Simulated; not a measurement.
MgZnO2 (P3m1) from a database of computed structures, relaxed with r2SCAN in a PAW code. Space group P3m1 (No. 156), trigonal; conventional cell a = 3.261 Å, c = 5.129 Å, 11.81 Å³ an atom. Mg has 4 O at 1.96–1.98 Å; Zn has 4 O at 1.98 Å; O has 3 Zn at 1.98 Å and 1 Mg at 1.98 Å; O has 3 Mg at 1.96 Å and 1 Zn at 1.98 Å.

The axes x, y and z are those of this cell:
```yaml
crystal:
  lattice:
    - [3.26070, 0.00000, 0.00000]
    - [-1.63035, 2.82385, 0.00000]
    - [0.00000, 0.00000, 5.12914]
  atoms:
    - { symbol: Mg, position: [0.33333, 0.66667, 0.49679] }
    - { symbol: Zn, position: [0.66667, 0.33333, 0.00291] }
    - { symbol: O, position: [0.33333, 0.66667, 0.88351] }
    - { symbol: O, position: [0.66667, 0.33333, 0.38878] }
```

Unstrained: With PBE the gap is 1.823 eV and direct, at Γ. With r2SCAN the gap is 2.313 eV and direct, at Γ. HSE06 gives a direct gap of 3.537 eV at Γ. Meshes: PBE 12×12×6, r2SCAN 12×12×6, HSE06 6×6×4. Strains are changes of length per length. After each strain the atoms were relaxed again with r2SCAN within the symmetry that the strain leaves, so tilts or polar shifts that break it weren't tested; points keep the names that they have in the unstrained zone. The values are computed, spin-unpolarised, and not measurements.

(1) Apply isotropic -3.98 % on every length. How far does the gap move, against the unstrained cell?

(2) Estimate what uniaxial +0.73 % along x, other directions held does to the gap.

(3) Estimate what uniaxial +3.36 % along y, other directions held does to the gap.

(4) Estimate what biaxial -1.18 % in x and y, z held does to the gap.

(5) Order the strained cells by their HSE06 gap, smallest first.
A. uniaxial +3.36 % along y, other directions held
B. biaxial -1.18 % in x and y, z held
C. uniaxial +0.73 % along x, other directions held
D. isotropic -3.98 % on every length

## Answers

(1) PBE: the gap goes from 1.823 to 2.118 eV (+0.295 eV); with r2SCAN the top three valence levels at Γ, grouped 2+1 from the top over 258 meV, become 2+1 over 390 meV. r2SCAN: the gap goes from 2.313 to 2.620 eV (+0.307 eV). HSE06: the gap goes from 3.537 to 3.929 eV (+0.392 eV). The r2SCAN energy rises by 82.2 meV an atom.

(2) PBE: the gap goes from 1.823 to 1.795 eV (-0.028 eV); with r2SCAN the top three valence levels at Γ, grouped 2+1 from the top over 258 meV, become 1+1+1 over 255 meV. r2SCAN: the gap goes from 2.313 to 2.285 eV (-0.028 eV). HSE06: the gap goes from 3.537 to 3.504 eV (-0.033 eV). The r2SCAN energy rises by 0.4 meV an atom.

(3) PBE: the gap goes from 1.823 to 1.694 eV (-0.129 eV); with r2SCAN the top three valence levels at Γ, grouped 2+1 from the top over 258 meV, become 1+1+1 over 249 meV. r2SCAN: the gap goes from 2.313 to 2.182 eV (-0.131 eV). HSE06: the gap goes from 3.537 to 3.380 eV (-0.157 eV). The r2SCAN energy rises by 8.4 meV an atom.

(4) PBE: the gap goes from 1.823 to 1.872 eV (+0.049 eV); with r2SCAN the top three valence levels at Γ, grouped 2+1 from the top over 258 meV, become 2+1 over 307 meV. r2SCAN: the gap goes from 2.313 to 2.365 eV (+0.052 eV). HSE06: the gap goes from 3.537 to 3.602 eV (+0.065 eV). The r2SCAN energy rises by 3.4 meV an atom.

(5) A (3.38 eV), C (3.50 eV), B (3.60 eV), D (3.93 eV).

The meshes of the hybrids are coarse, so their gaps aren't converged to the digits shown.

The splittings at Γ are without spin-orbit coupling, which regroups them where it is of like size or larger.

Wall time of the runs with 4 atoms in the input: PBE single point (5 runs), 3.2 to 7.6 s each; r2SCAN single point (5 runs), 5.9 to 19 s each; HSE06 single point (5 runs), 29 to 54 s each. They ran on 4 threads of Arm Neoverse V1. Launch command: `dft run input.yaml --threads 4 --pin off --max-ram 4608MiB --backend cpu --events-out ev --progress --plain --runs-dir out`. The times give a sense of scale, and aren't a controlled comparison. The hosts were shared with other jobs. The program was a development build.
